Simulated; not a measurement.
## TiSe under changes of volume

One of the cells (17.058 Å³/atom); the others are scaled copies at fixed shape and fractional positions:

```xyz
4
Lattice="3.5590 0.0000 0.0000 -1.7795 3.0822 0.0000 0.0000 0.0000 6.2200" Properties=species:S:1:pos:R:3 pbc="T T T"
Se    1.7795    1.0274    4.6650
Se    0.0000    2.0548    1.5550
Ti    0.0000    0.0000    3.1100
Ti    0.0000    0.0000    0.0000
```

```yaml
Program: an electronic-structure code
Functional: r2SCAN
Potentials_or_basis: all-electron LAPW, scalar-relativistic
Cutoff: 246 eV (chosen from the basis error)
Basis_error_allowed: 0.002 eV/atom
k_mesh: 9 × 9 × 5
Occupations: fermi-dirac, width 0.05 eV
Spin: no spin polarisation
```

```tsv
volume (Å³/atom)	energy over the lowest point (meV/atom)	pressure (GPa)
16.034	56.95	13.1
16.375	32.92	9.7
16.716	?	?
17.058	5.11	3.7
17.399	0.00	1.2
17.740	0.02	-1.0
18.081	4.63	-3.1
```

Q: What does the run at 16.716 Å³/atom give?

A: Energy over the lowest point 15.89 meV/atom; pressure 6.5 GPa.

Worked out: A Birch-Murnaghan fit of order 3 (a polynomial in V^(-2/3)) to the other rows has its minimum at 17.57 Å³/atom with B0 = V·E''(V) = 117 GPa and B' = 4.3 at fixed shape and positions, which overstates the stiffness. It gives 15.88 meV/atom at 16.716 Å³/atom, against the run's 15.89, and -dE/dV = 6.5 GPa, against 6.5.

Energies are extrapolated to zero smearing.

Timing: 7 timed runs behind this (r2SCAN single point; inputs of 4 atoms) took 14 to 15 s of wall time each (median 15 s), on 2 threads of Arm Neoverse V2. Launch command: `dft run input.yaml --threads 2 --pin off --max-ram 8192MiB --backend cpu --events-out ev --progress --plain --runs-dir out`. The hosts were shared, and the program was a development build.
